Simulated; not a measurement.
Density of states of MnBr$_{2}$

Space group P-3m1 (No. 164). a = 3.820 Å, b = 3.820 Å, c = 6.190 Å, α = 90.00°, β = 90.00°, γ = 120.00°
```json
{"atom": "Mn", "site": "1a", "symmetry": "-3m.", "x": "0.0000", "y": "0.0000", "z": "0.0000"}
{"atom": "Br", "site": "2d", "symmetry": "3m.", "x": "0.3333", "y": "0.6667", "z": "0.2500"}
```

The runs use the primitive cell with vectors (3.820, 0.000, 0.000), (-1.910, 3.308, 0.000), (0.000, 0.000, 6.190) Å, to which the k mesh refers.

It takes space group P-3m1 (No. 164, trigonal). Conventional cell: a = 3.820 Å, b = 3.820 Å, c = 6.190 Å, α = 90.00°, β = 90.00°, γ = 120.00°. Mn (site symmetry -3m) is surrounded by 6 Br at 2.69 Å. Br (site symmetry 3m) is surrounded by 3 Mn at 2.69 Å.

The cell is COD entry 9009109, as deposited and not checked against the literature; nothing was relaxed. Its inner coordinates are ideal values, not refined ones.

The magnetic state is the one reached from the start moments; no search over orders was made, so it needn't be the ground state.

These are results of an electronic-structure code, DFT, PBE, all-electron LAPW, scalar-relativistic, not measurements.

Numerical set-up: a Γ-centred 10×10×6 k mesh, Fermi–Dirac smearing of 0.05 eV, basis error target 1 meV/atom, spin-polarised from start moments Mn1 4 μB, ending with a cell moment of 5.00 μB.

Problem. Where is the centre of the filled Mn 3d states between -13 eV and the top of the filled states?

Solution. -2.23 eV from the valence-band top.

Problem. Tabulate the density of states.

Solution. States per eV and cell, averaged over 0.6 eV, from -5.1 to 5.5 eV, with energies (bin centres) from the valence-band top; empty bins are left out. The partial columns, the largest 4 alone, are projections on Löwdin-orthogonalised atomic shells (those that the program's projection atoms carry: the occupied ones and, for some elements, an empty d or f shell; other empty shells have no column), summed over atoms of an element and both spins. Weights on diffuse s and p shells depend on that basis and aren't pure angular character.
```csv
E (eV),spin-up,spin-down,Br 4p,Mn 3d,Mn 4s,Br 4s
-4.9,1.35,0.07,1.00,0.14,0.25,0.03
-4.3,1.69,1.82,2.79,0.33,0.29,0.06
-3.7,3.10,1.16,2.75,1.38,0.05,0.02
-3.1,1.93,1.50,2.58,0.75,0.03,0.02
-2.5,2.13,3.35,4.01,1.37,0.02,0.02
-1.9,3.94,1.81,2.58,3.08,0.04,0.01
-1.3,0.87,0.28,0.81,0.32,0.00,0.00
-0.7,1.31,0.00,0.63,0.65,0.00,0.01
-0.1,2.03,0.00,1.15,0.86,0.00,0.01
1.7,0.00,1.97,0.05,1.83,0.01,0.00
2.3,0.00,3.34,0.12,3.15,0.02,0.00
2.9,0.00,3.02,0.44,2.50,0.01,0.02
3.5,0.05,0.00,0.01,0.00,0.03,0.01
4.1,0.76,0.03,0.18,0.00,0.46,0.03
4.7,0.87,0.13,0.23,0.00,0.56,0.04
5.3,0.45,0.95,0.17,0.01,0.51,0.03
```

The run behind this (3 atoms in its input) needed 2.1 min on one thread (processor not recorded). The program was a development build.
